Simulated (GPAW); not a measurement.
Crystal: HgS.

```
CELL_PARAMETERS angstrom
0.00000 2.92585 2.92585
2.92585 0.00000 2.92585
2.92585 2.92585 0.00000
ATOMIC_POSITIONS crystal
Hg 0.00000 0.00000 0.00000
S 0.75000 0.75000 0.75000
```

Measurements of this composition are mostly on another form, of space group No. 152.

```yaml
Program: GPAW 26.7.0
Task: relaxation of cell and atoms
Functional: PBE
Potentials_or_basis: GPAW PAW data sets (gpaw-data 1.2.1)
Cutoff: 600 eV
Basis: pw
k_mesh: 8 × 8 × 8
Occupations: fermi-dirac, width 0.05 eV
Spin: no spin polarisation
```

At the start: pressure 4.8 GPa; volume 25.05 Å³/atom.

Problem. How do energy, volume and symmetry change on relaxing?

Solution. Over 13 steps the energy falls by 28.9 meV/atom and the volume is 27.10 Å³/atom (+8.2 %); space group F-43m (No. 216, to 0.05 Å).

The path:
| step | energy change (eV) | largest force (eV/Å) | pressure (GPa) | volume (Å³) |
| --- | --- | --- | --- | --- |
| 1 | 0.0000 | 0.0000 | 4.79 | 50.09 |
| 2 | -0.0157 | 0.0000 | 3.99 | 50.66 |
| 3 | -0.0378 | 0.0000 | 2.62 | 51.72 |
| 4 | -0.0542 | 0.0000 | 1.02 | 53.14 |
| 5 | -0.0570 | 0.0000 | -0.51 | 54.74 |
| 6 | -0.0570 | 0.0000 | -0.49 | 54.72 |
| 7 | -0.0571 | 0.0000 | -0.46 | 54.68 |
| 8 | -0.0573 | 0.0000 | -0.42 | 54.63 |
| 9 | -0.0574 | 0.0000 | -0.36 | 54.56 |
| 10 | -0.0575 | 0.0000 | -0.29 | 54.49 |
| 11 | -0.0576 | 0.0000 | -0.21 | 54.40 |
| 12 | -0.0577 | 0.0000 | -0.12 | 54.30 |
| 13 | -0.0578 | 0.0000 | -0.02 | 54.19 |

Final structure:
```xyz
2
Lattice="0.0000 3.0036 3.0036 3.0036 0.0000 3.0036 3.0036 3.0036 0.0000" Properties=species:S:1:pos:R:3 pbc="T T T"
Hg    0.0000    0.0000    0.0000
S     4.5054    4.5054    4.5054
```

Caveat: the real-space grid changes only in steps as the cell moves.

The PBE cell relaxation behind this (2 atoms in its input) took 2.8 min of wall time on one thread of Arm Neoverse V1. The host was shared with other jobs, which can slow a run.
